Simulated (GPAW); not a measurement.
Runs of GPAW 26.7.0 on WC (Qusongite). It takes space group P-6m2 (No. 187, hexagonal). Conventional cell: a = 2.907 Å, b = 2.907 Å, c = 2.837 Å, α = 90.00°, β = 90.00°, γ = 120.00°. W (site symmetry -6m2) has 6 C at 2.20 Å as nearest neighbours. C (site symmetry -6m2) has 6 W at 2.20 Å as nearest neighbours. 

| task | level | potentials or basis | U | cell | k mesh | cutoff (eV) | maxiter | optimizer | fmax | max steps | convergence | gap on the mesh (eV) | pressure (GPa) | relaxed volume (Å³/atom) |
| --- | --- | --- | --- | --- | --- | --- | --- | --- | --- | --- | --- | --- | --- | --- |
| relaxation of cell and atoms | PBEsol+D3(BJ)+ATM | PAW data sets generated in the run's folder for this functional, pw | - | relaxed | 9 × 9 × 8 | 800 | 150 | BFGS | 0.02 eV/Å | 60 | density=1e-05 forces=0.0001 | none | 0.0 | (b) |
| single point | PBE+U | GPAW PAW data sets (gpaw-data 1.2.1), pw | W d U = 5.3 eV | as given | 8 × 8 × 8 | 600 | 120 | - | - | - | default | none | 11.5 | - |
| relaxation of cell and atoms | PBEsol+D3 | PAW data sets generated in the run's folder for this functional, pw | - | relaxed | 9 × 9 × 8 | 800 | 150 | BFGS | 0.02 eV/Å | 60 | density=1e-05 forces=0.0001 | none | 0.0 | 10.18 |
| relaxation of cell and atoms | PBEsol+D4 | PAW data sets generated in the run's folder for this functional, pw | - | relaxed | 9 × 9 × 8 | 800 | 150 | BFGS | 0.02 eV/Å | 60 | density=1e-05 forces=0.0001 | none | 0.1 | 10.17 |
| relaxation of cell and atoms | PBEsol+D3(BJ) | PAW data sets generated in the run's folder for this functional, pw | - | relaxed | 9 × 9 × 8 | 800 | 150 | BFGS | 0.02 eV/Å | 60 | density=1e-05 forces=0.0001 | none | 0.0 | (a) |

Alike in all rows: no spin polarisation; smearing fermi-dirac 0.05 eV.

Problem. Estimate the missing entries.

Solution. (a) 10.10; (b) 10.14.

Caveats: the real-space grid changes only in steps as the cell moves (some runs); pairwise dispersion overbinds metals, which lowers pressure and volume (some runs); the cutoff is short for stress and forces, so pressures can be off by a GPa or more (some runs); U without spin polarisation on a metal has little footing (some runs); the U is typed as a test and isn't derived for this compound (some runs).

A k mesh can miss the band edges, and the runs leave out spin-orbit coupling on W.

A gap of «none» marks a metal or a gap under the smearing width.

Timing: 5 timed runs behind this (inputs of 2 atoms) took 18 to 99 s of wall time each (median 67 s), on one thread of Arm Neoverse V1. Of these: PBE+U single point, 18 s; PBEsol+D3(BJ) cell relaxation, 65 s; PBEsol+D3 cell relaxation, 75 s; PBEsol+D4 cell relaxation, 99 s. This isn't a like-for-like benchmark. The hosts were shared with other jobs.
